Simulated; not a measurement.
## A film clamped to a substrate in CoGe

Method: DFT PBEsol, scalar-relativistic, plane waves, PAW. Cutoff 420 eV, Γ-centred 10×10×10 k-points, Gaussian smearing of 0.15 eV. No spin polarisation. A magnetic state may lie lower. Energies are free energies at this smearing, counted from the undisturbed cell; pressure is positive in compression.

The undisturbed cell (relaxed at this level; it needn't be the usual structure):

```
Co Ge
1.0
     4.56754    0.00000    0.00000
     0.00000    4.56754    0.00000
     0.00000    0.00000    4.56754
Co Ge
4 4
Direct
  0.13832 0.13832 0.13832
  0.36168 0.86168 0.63832
  0.63832 0.36168 0.86168
  0.86168 0.63832 0.36168
  0.84006 0.84006 0.84006
  0.65994 0.15994 0.34006
  0.34006 0.65994 0.15994
  0.15994 0.34006 0.65994
```

The cell (8 atoms, V0 = 95.29 Å³) is strained by p along both x and y and by q along z, fractional coordinates fixed. τp = (1/V0) ∂E/∂p = (σxx + σyy)(1 + p)(1 + q) and τq = (1/V0) ∂E/∂q = σzz(1 + p)², with tension positive.

| p | q | ΔE (meV/atom) | τp (GPa) | τq (GPa) |
| --- | --- | --- | --- | --- |
| 0.000 | 0.000 | 0.00 | -0.05 | -0.02 |
| -0.030 | 0.000 | 34.28 | -32.32 | -9.40 |
| 0.030 | 0.000 | 27.76 | 23.68 | 7.88 |
| 0.000 | -0.030 | 11.79 | -9.14 | -11.09 |
| 0.000 | 0.030 | 9.57 | 8.10 | 8.19 |

Problem. Get the second derivatives of the energy density.

Solution. Central differences give A = ∂τp/∂p = 933 GPa (C11 + C22 + 2 C12), C = ∂τq/∂q = 321 GPa (C33) and the cross term B = ∂τq/∂p = 288 GPa (C13 + C23); ∂τp/∂q = 287 GPa must equal B, and any difference shows higher-order terms. Steps this large leave an error of some per cent of A or C in all of these, which can swamp a small B. The ions are clamped. In a cubic crystal C11 = C = 321, C12 = B/2 = 144 GPa and A should be 2(C11 + C12) = 930 GPa; the bulk modulus is (C11 + 2 C12)/3 = 203 GPa.

Problem. A film of this crystal grows with z along the normal on a substrate that imposes p. How does its thickness respond, and what does the misfit cost?

Solution. Count p and q from the stress-free cell. A free surface needs τq = 0, so q = −(B/C) p = -0.90 p. The energy density left is (A − B²/C) p²/2 = M p², with the biaxial modulus M = 337 GPa; a misfit of 1 % costs 2.51 meV/atom, against 3.47 meV/atom if the thickness were held.

Forces appear on the atoms along this scan, and letting them relax would lower the energy and soften the response. In a metal these slopes depend on the k mesh and the smearing.

Cost: 8 runs of about 22 core-minutes in all, on Arm Neoverse V1 (shared hosts).

The film thins under in-plane tension, but by far less than constant volume would require: q = −0.90 p, where volume conservation to first order needs a thickness change twice the misfit and opposite in sign. Stretching therefore still dilates the crystal, and the free surface recovers only part of the elastic energy, lowering the cost of a 1 % misfit from 3.47 to 2.51 meV/atom. The coupling between plane and normal is natural in this structure, where Co–Ge contacts run obliquely to the cube axes, so that an in-plane strain also loads them along z.

For both strain types, compression costs more than equal extension, as expected when short-range repulsion steepens faster than bonding weakens. Compressive misfit should thus be somewhat dearer than the symmetric quadratic estimate suggests. Because the positional parameters of both sublattices are free even under uniform compression, the 203 GPa bulk modulus is itself an upper bound to the relaxed value at this level. Without C44, neither the elastic anisotropy nor the misfit cost for other film orientations follows.
